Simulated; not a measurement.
The cell is an 8-atom cell of LaCuSeO started from a crystallographic database; cell and atoms were relaxed with r2SCAN. The symmetry is P4/nmm (No. 129, tetragonal); conventional cell a = 4.057 Å, c = 8.817 Å, 18.14 Å³ an atom. La has 4 O at 2.38 Å; Cu has 4 Se at 2.51 Å; Se has 4 Cu at 2.51 Å; O has 4 La at 2.38 Å.

```
La Cu Se O
1.0
     4.05708    0.00000    0.00000
     0.00000    4.05708    0.00000
     0.00000    0.00000    8.81675
La Cu Se O
2 2 2 2
Direct
  0.50000 0.00000 0.14033
  0.00000 0.50000 0.85967
  0.50000 0.50000 0.50000
  0.00000 0.00000 0.50000
  0.50000 0.00000 0.66691
  0.00000 0.50000 0.33309
  0.50000 0.50000 0.00000
  0.00000 0.00000 0.00000
```

5 runs of a PAW code on this cell differ in the functional (and in the settings that go with it). Levels are in eV from each run's valence top; v1 is the last filled band, c1 the first empty one.

Run A, mean stress -6.3 GPa (compression positive):
```tsv
point	v4	v3	v2	v1	c1	c2
Γ	-1.44	-0.53	0.00	0.00	1.42	1.44
X	-0.91	-0.91	-0.72	-0.72	1.96	1.96
M	-1.99	-1.99	-1.30	-1.30	2.27	2.27
Z	-1.44	-1.03	-0.11	-0.11	1.51	1.88
```

Run B, mean stress -0.1 GPa (compression positive):
```tsv
point	v4	v3	v2	v1	c1	c2
Γ	-1.65	-0.48	0.00	0.00	2.59	2.76
X	-0.95	-0.95	-0.76	-0.76	3.17	3.17
M	-2.17	-2.17	-1.47	-1.47	3.36	3.36
Z	-1.65	-0.97	-0.10	-0.10	2.70	3.10
```

Run C, mean stress 0.0 GPa (compression positive):
```tsv
point	v4	v3	v2	v1	c1	c2
Γ	-1.36	-0.53	0.00	0.00	1.84	2.06
X	-0.85	-0.85	-0.70	-0.70	2.41	2.41
M	-1.90	-1.90	-1.22	-1.22	2.68	2.68
Z	-1.36	-0.96	-0.10	-0.10	1.93	2.31
```

Run D, mean stress +1.3 GPa (compression positive):
```tsv
point	v4	v3	v2	v1	c1	c2
Γ	-1.38	-0.53	0.00	0.00	1.50	1.56
X	-0.88	-0.88	-0.71	-0.71	2.03	2.03
M	-1.93	-1.93	-1.24	-1.24	2.33	2.33
Z	-1.38	-1.00	-0.11	-0.11	1.57	1.94
```

Run E, mean stress +0.2 GPa (compression positive):
```tsv
point	v4	v3	v2	v1	c1	c2
Γ	-2.02	-0.43	0.00	0.00	3.43	3.44
X	-1.09	-1.09	-0.84	-0.84	3.99	3.99
M	-2.58	-2.58	-1.88	-1.88	4.12	4.12
Z	-1.90	-1.01	-0.12	-0.12	3.52	3.80
```

Question: Match the runs to LDA, PBE, r2SCAN, r2SCANh, PBE0.

Answer: A is LDA, B is r2SCANh, C is r2SCAN, D is PBE, E is PBE0. In order of the gap: LDA 1.42, PBE 1.50, r2SCAN 1.84, r2SCANh 2.59, PBE0 3.43 eV.

No spin polarisation and no zero-point or thermal motion.

The runs are scalar-relativistic, without spin-orbit coupling.

The program warns that its thresholds are loose for a hybrid's stress.

The meshes of the hybrids are coarse, so their gaps aren't converged to the digits shown.

Wall time of the runs with 8 atoms in the input: LDA single point, 7.8 s; PBE band structure, 11 s; r2SCAN single point, 14 s; PBE relaxation, 37 s; r2SCAN relaxation, 70 s; PBE0 single point, 2 min; r2SCANh single point, 2.5 min. They ran on 4 threads of Arm Neoverse V1. Launch command: `dft run input.yaml --threads 4 --pin off --max-ram 7372MiB --backend cpu --events-out ev --progress --plain --runs-dir out`. This isn't a like-for-like benchmark. The hosts were shared with other jobs. The program was a development build.
